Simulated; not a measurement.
Runs of the program on AlAs. It takes space group F-43m (No. 216, cubic). The conventional cell has a = 5.661 Å, b = 5.661 Å, c = 5.661 Å, α = 90.00°, β = 90.00°, γ = 90.00°. As (site symmetry -43m) is surrounded by 4 Al at 2.45 Å. Al (site symmetry -43m) is surrounded by 4 As at 2.45 Å.

| task | level | cell | k mesh | cutoff (eV) | smearing | basis error allowed | mesh quality | gap on the mesh (eV) | pressure (GPa) | relaxed volume (Å³/atom) |
| --- | --- | --- | --- | --- | --- | --- | --- | --- | --- | --- |
| single point | PBE | as given | 3 × 3 × 3 | 235 | fermi-dirac 0.03 eV | 0.002 eV/atom | coarse | 1.94 | 3.7 | - |
| single point | PBE | as given | 8 × 8 × 8 | 257 | gaussian 0.016 eV | 0.001 eV/atom | not flagged | 1.44 | 2.6 | - |
| relaxation of cell and atoms | revPBE+D4 | relaxed | 8 × 8 × 8 | - | fermi-dirac 0.05 eV | 0.001 eV/atom | not flagged | (b) | 0.0 | 22.45 |
| relaxation of cell and atoms | RPBE | relaxed | 8 × 8 × 8 | - | fermi-dirac 0.05 eV | 0.001 eV/atom | not flagged | 1.62 | 0.0 | (a) |
| single point | PBE | as given | 8 × 8 × 8 | 257 | gaussian 0.023 eV | 0.001 eV/atom | not flagged | 1.44 | 2.6 | - |

Alike in all rows: potentials or basis all-electron LAPW, scalar-relativistic; no spin polarisation.

Task: Fill in the values left out.

Result: (a) 24.03; (b) 1.48.

Caveats: some runs use coarse meshes; an odd mesh through Γ misses points on the zone boundary, where band edges often lie (some runs).

A k mesh can miss the band edges, and the runs leave out spin-orbit coupling on As.

Wall time of the runs with 2 atoms in the input: PBE single point (3 runs), 1.6 to 6.2 s each; revPBE+D4 cell relaxation, 12 s; RPBE cell relaxation, 19 s. They ran on one thread of Intel Xeon Platinum 8488C (Sapphire Rapids) or Intel Xeon Platinum 8559C (Emerald Rapids). The times give a sense of scale, and aren't a controlled comparison. The hosts were shared, and the program was a development build.
